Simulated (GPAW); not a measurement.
SiC:

```xyz
8
Lattice="3.0757 0.0000 0.0000 -1.5378 2.6636 0.0000 0.0000 0.0000 10.0706" Properties=species:S:1:pos:R:3 pbc="T T T"
Si    0.0000    0.0000    1.8922
Si    0.0000    0.0000    6.9275
Si    0.0000    1.7758    4.4094
Si    1.5378    0.8879    9.4447
C     0.0000    0.0000    0.0046
C     0.0000    0.0000    5.0400
C     0.0000    1.7758    2.5157
C     1.5378    0.8879    7.5510
```

The cell is a database's computed one.

* Program: GPAW 26.7.0
* Task: relaxation of cell and atoms
* Functional: PBE
* Potentials or basis: GPAW PAW data sets (gpaw-data 1.2.1)
* Cutoff: 800 eV
* Basis: pw
* k mesh: 6 × 6 × 2
* Occupations: fermi-dirac, width 0.05 eV
* Spin: no spin polarisation

At the start: pressure 5.2 GPa; volume 10.31 Å³/atom.

Question: Where does the relaxation end?

Answer: Over 3 steps the energy falls by 4.2 meV/atom and the volume is 10.55 Å³/atom (+2.3 %); space group P6_3mc (No. 186, to 0.05 Å).

The path:
```
step  energy change (eV)  largest force (eV/Å)  pressure (GPa)  volume (Å³)
   1              0.0000                0.0028            5.20        82.50
   2             -0.0049                0.0018            4.78        82.65
   3             -0.0339                0.0072            0.10        84.41
```

Final structure:
```yaml
crystal:
  lattice:
    - [3.09954, 0.00000, 0.00000]
    - [-1.54977, 2.68428, 0.00000]
    - [0.00000, 0.00000, 10.14491]
  atoms:
    - { symbol: Si, position: [0.00000, 0.00000, 0.18792] }
    - { symbol: Si, position: [0.00000, 0.00000, 0.68792] }
    - { symbol: Si, position: [0.33333, 0.66667, 0.43785] }
    - { symbol: Si, position: [0.66667, 0.33333, 0.93785] }
    - { symbol: C, position: [0.00000, 0.00000, 0.00042] }
    - { symbol: C, position: [0.00000, 0.00000, 0.50042] }
    - { symbol: C, position: [0.33333, 0.66667, 0.24981] }
    - { symbol: C, position: [0.66667, 0.33333, 0.74981] }
```

Caveat: the k mesh is coarse; the real-space grid changes only in steps as the cell moves.

Run time: the PBE cell relaxation behind this (8 atoms in its input) took 2.2 min of wall time on one thread of Arm Neoverse V2. The host was shared with other jobs.
